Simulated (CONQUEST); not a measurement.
Set up this calculation in CONQUEST 1.3, as the native input.

```
Task                : single point
Functional          : PBEsol
Potentials or basis : PseudoDojo NC PBEsol, SZP, grid cutoff 120 Ha
k mesh              : 5 × 3 × 1
Occupations         : methfessel-paxton of order 1, width 0.2 eV
Spin                : no spin polarisation
Solver              : diagonalisation
SCF tolerance       : 1e-06
```

GaS:

```
CELL_PARAMETERS angstrom
3.54526 0.00000 0.00000
0.00000 6.18855 0.00000
0.00000 0.00000 15.72659
ATOMIC_POSITIONS crystal
Ga 0.00000 0.33333 0.17000
Ga 0.50000 0.83333 0.17000
Ga 0.00000 0.66667 0.67000
Ga 0.50000 0.16667 0.67000
Ga 0.00000 0.33333 0.33000
Ga 0.50000 0.83333 0.33000
Ga 0.00000 0.66667 0.83000
Ga 0.50000 0.16667 0.83000
S 0.00000 0.33333 0.60000
S 0.50000 0.83333 0.60000
S 0.00000 0.66667 0.10000
S 0.50000 0.16667 0.10000
S 0.00000 0.33333 0.90000
S 0.50000 0.83333 0.90000
S 0.00000 0.66667 0.40000
S 0.50000 0.16667 0.40000
```

The cell isn't the ideal one: edges of the box strained at random at fixed volume.

The input as run:

Conquest_input

```
IO.Title GaS
IO.Coordinates coords.dat
IO.FractionalAtomicCoords F
IO.Iprint 2
IO.Iprint_init 1
General.NumberOfSpecies 2
General.PseudopotentialType hamann
AtomMove.TypeOfRun static
AtomMove.FullStress T
Grid.GridCutoff 120
DM.SolutionMethod diagon
Diag.MPMesh T
Diag.GammaCentred T
Diag.MPMeshX 5
Diag.MPMeshY 3
Diag.MPMeshZ 1
Diag.kT 0.00734986
minE.SCTolerance 1e-6
Diag.SmearingType 1
Diag.MPOrder 1
SC.MaxIters 100
IO.AtomChargeOutput T
SC.KerkerPreCondition T
SC.KerkerFactor 0.3
SC.LinearMixingFactor 0.3
SC.AbsResidual T
SC.LateStageReset 10
General.NeutralAtomProjector T
IO.DumpChargeDensity T
IO.DumpTotPot T
%block ChemicalSpeciesLabel
1 69.720 Ga
2 32.070 S
%endblock
```

coords.dat

```
    6.6995609920     0.0000000000     0.0000000000
    0.0000000000    11.6946570496     0.0000000000
    0.0000000000     0.0000000000    29.7189460846
16
  0.0000000000   3.8982190127   5.0522208344 1 T T T
  3.3497804960   9.7455475375   5.0522208344 1 T T T
  0.0000000000   7.7964380370  19.9116938767 1 T T T
  3.3497804960   1.9491095122  19.9116938767 1 T T T
  0.0000000000   3.8982190127   9.8072522079 1 T T T
  3.3497804960   9.7455475375   9.8072522079 1 T T T
  0.0000000000   7.7964380370  24.6667252502 1 T T T
  3.3497804960   1.9491095122  24.6667252502 1 T T T
  0.0000000000   3.8982190127  17.8313676507 2 T T T
  3.3497804960   9.7455475375  17.8313676507 2 T T T
  0.0000000000   7.7964380370   2.9718946085 2 T T T
  3.3497804960   1.9491095122   2.9718946085 2 T T T
  0.0000000000   3.8982190127  26.7470514761 2 T T T
  3.3497804960   9.7455475375  26.7470514761 2 T T T
  0.0000000000   7.7964380370  11.8875784338 2 T T T
  3.3497804960   1.9491095122  11.8875784338 2 T T T
```

Potentials or basis: PseudoDojo NC PBEsol, SZP, grid cutoff 120 Ha.

The run is started by

```sh
$ Conquest
```

Results of the run:

```json
{"Pressure": "4.2 GPa", "Largest force": "0.923 eV/Å", "Band gap on the k mesh": "1.58 eV", "Mulliken charges": "Ga +0.33; S -0.33 e"}
```

Caveat: the atomic basis is small; Mulliken charges move with the basis; an odd mesh through Γ misses points on the zone boundary, where band edges often lie; this functional lacks dispersion, which binds the layers, so the pressure and a relaxed spacing across them are unreliable; the basis of atomic orbitals isn't converged, which shifts pressures, moduli and gaps.

It took 3.1 min on 1 thread of Intel(R) Xeon(R) Platinum 8488C (Sapphire Rapids), on a shared host, peak memory 2 GiB.
